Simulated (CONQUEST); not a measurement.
GePd:

```
Pd Ge
1.0
     3.48100    0.00000    0.00000
     0.00000    5.78200    0.00000
     0.00000    0.00000    6.25900
Pd Ge
4 4
Direct
  0.75000 0.49500 0.66600
  0.25000 0.50500 0.33400
  0.25000 0.00500 0.16600
  0.75000 0.99500 0.83400
  0.75000 0.31000 0.07500
  0.25000 0.69000 0.92500
  0.25000 0.19000 0.57500
  0.75000 0.81000 0.42500
```

```yaml
Program: CONQUEST 1.3
Task: single point
Functional: PBE
Potentials_or_basis: PseudoDojo NC PBE, DZP, grid cutoff 120 Ha
k_mesh: 8 × 5 × 5
Occupations: fermi-dirac, width 0.05 eV
Spin: no spin polarisation
```

On this cell: pressure 14.1 GPa; largest force 2.573 eV/Å; band gap on the k mesh none (metal or under the smearing width).

The same run follows on a disturbed copy (atoms moved at random, drawn with an rms of 0.05 Å):

```
Pd Ge
1.0
     3.48100    0.00000    0.00000
     0.00000    5.78200    0.00000
     0.00000    0.00000    6.25900
Pd Ge
4 4
Direct
  0.75189 0.49497 0.66024
  0.24828 0.49625 0.32884
  0.24419 0.00809 0.16641
  0.74031 0.99487 0.82690
  0.74163 0.31533 0.07688
  0.25792 0.68360 0.92546
  0.24758 0.18668 0.57445
  0.73833 0.80942 0.42743
```

**Question.** What does the disturbed cell give?

**Answer.** The energy (extrapolated to zero smearing) moves by -16.8 meV/atom; pressure 13.4 GPa; largest force 2.880 eV/Å; band gap on the k mesh none (metal or under the smearing width).

Forces on the atoms (eV/Å):
```
Pd  -0.018 -0.620  2.812
Pd  -0.108  0.739 -2.229
Pd  -0.150 -0.077  2.012
Pd   0.250 -0.149 -1.698
Ge   0.133  0.762  0.027
Ge  -0.240 -0.910 -0.480
Ge  -0.034 -1.418  0.592
Ge   0.126  1.612 -1.005
```

Stress tensor (GPa, compression positive):
```
10.82  0.07 -0.35
 0.07 14.97 -1.15
-0.35 -1.15 14.48
```

Caveats: the basis of atomic orbitals isn't converged, which shifts pressures, moduli and gaps; forces of over 1 eV/Å show positions far from the minimum, so gaps and moduli don't describe the material at rest (some runs).

Cost: of two timed runs behind this (PBE single point), the shorter took 3.1 min of wall time and the longer 4.4 min, on one thread of AMD EPYC 7B13 (Zen 3). Launch command: `OMP_NUM_THREADS=1 Conquest`. The hosts were shared, so the times are rough.
